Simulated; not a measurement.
**Settings and field gradients in CaAl₂SiO₆**

Cell: a Materials Project structure (computed, not necessarily an observed phase).

Space group P2_1/c (No. 14); a = 9.7124, b = 8.7594, c = 5.3298 Å, β = 105.11°.

```
site  Wyckoff  site symmetry       x       y       z
  Ca       4e              1  0.7677  0.9378  0.5155
 Al5       4e              1  0.0378  0.1528  0.8322
 Al9       4e              1  0.7566  0.3413  0.5167
  Si       4e              1  0.5364  0.6537  0.3154
 O17       4e              1  0.8463  0.1698  0.7382
 O18       4e              1  0.1174  0.9777  0.7939
 O19       4e              1  0.1140  0.2263  0.1406
 O20       4e              1  0.3616  0.6656  0.2284
 O21       4e              1  0.6147  0.4908  0.3195
 O22       4e              1  0.5956  0.7415  0.6005
```

One atom of each set is listed.

Reference run. All values are calculated (DFT, PBE, plane waves and PAW, scalar-relativistic, 420 eV cutoff, Γ-centred 3×3×4 k-points, Fermi–Dirac smearing 0.02 eV), not measured.

It gives V_zz (10²¹ V/m²) O22 9.01 (η 0.05), Ca 4.31 (η 0.28), Si -4.05 (η 0.30), among others. Each of these runs changes the input as listed (caps on SCF iterations aside):

A. scf.n_extra_bands: not typed → 1; scf.occupations.width: 0.02 → not typed; scf.occupations.method: fermi_dirac → tetrahedron_uncorrected
B. scf.occupations.width: 0.02 → not typed; scf.occupations.method: fermi_dirac → tetrahedron

(1) How does each run end, and how far do the gradients move?

Answers

(1) 

```csv
run,O22 V_zz (η),Ca V_zz (η),Si V_zz (η),"largest change of a gradient tensor, all atoms",note
A,9.01 (0.05),4.31 (0.28),-4.05 (0.30),0.00,converged
B,9.01 (0.05),4.31 (0.28),-4.05 (0.30),0.00,converged
```

None of them moves a gradient tensor by more than 0.01.

Time and hardware: 3 timed runs behind this (inputs of 40 atoms) took 69 s to 1.8 min of wall time each, on one thread of Intel Xeon Platinum 8259CL (Skylake/Cascade Lake). Launch command: `dft run input.yaml --threads 1 --pin off --max-ram 3072MiB --backend cpu --events-out ev --progress --plain --runs-dir out`. The hosts were shared with other jobs. The program was a development build.
